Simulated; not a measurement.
The system is InBi.

```xyz
4
Lattice="4.9589 0.0000 0.0000 0.0000 4.9589 0.0000 0.0000 0.0000 4.8396" Properties=species:S:1:pos:R:3 pbc="T T T"
Bi    2.4794    0.0000    2.9434
Bi    0.0000    2.4794    1.8962
In    2.4794    2.4794    0.0000
In    0.0000    0.0000    0.0000
```

Base run:

| Property | Result |
| --- | --- |
| Program | unnamed code |
| Functional | RPBE |
| Potentials or basis | built-in PAW |
| Cutoff | 420 eV (not typed: the program's choice for these potentials) |
| k mesh | 6 × 6 × 6 |
| Occupations | fermi-dirac, width 0.05 eV |
| Spin | no spin polarisation |

Its results: band gap on the k mesh none (metal or under the smearing width); pressure 3.5 GPa; largest force 0.188 eV/Å.

Task: After a change of settings the same cell gave: band gap on the k mesh none (metal or under the smearing width); pressure 3.1 GPa; largest force 0.170 eV/Å. Which change was it?
A. functional from RPBE to r2SCAN; cutoff from 420 eV (not typed: the program's choice for these potentials) to 500 eV (not typed: the program's choice for these potentials)
B. functional from RPBE to PBE; occupations from fermi-dirac, width 0.05 eV to gaussian, width 0.012 eV
C. functional from RPBE to revPBE
D. functional from RPBE to BLYP

Result: C.

Caveats: spin-orbit coupling is left out, which moves the levels of the heavy elements; the PAW data sets come from PBE, with cores solved anew for the run's functional, which leaves a small shift of forces and pressure.

Run times: 7 timed runs behind this (inputs of 4 atoms) took 1.8 s to 1.9 min of wall time each (median 5.2 s), on 2 threads of AMD EPYC 9R45 (Zen 5). Among them: PBE single point, 1.8 s; RPBE band structure, 3.8 s; BLYP band structure, 4 s; revPBE band structure, 5.2 s; r2SCAN band structure, 7.3 s. The times give a sense of scale, and aren't a controlled comparison. The hosts were shared, and the program was a development build.
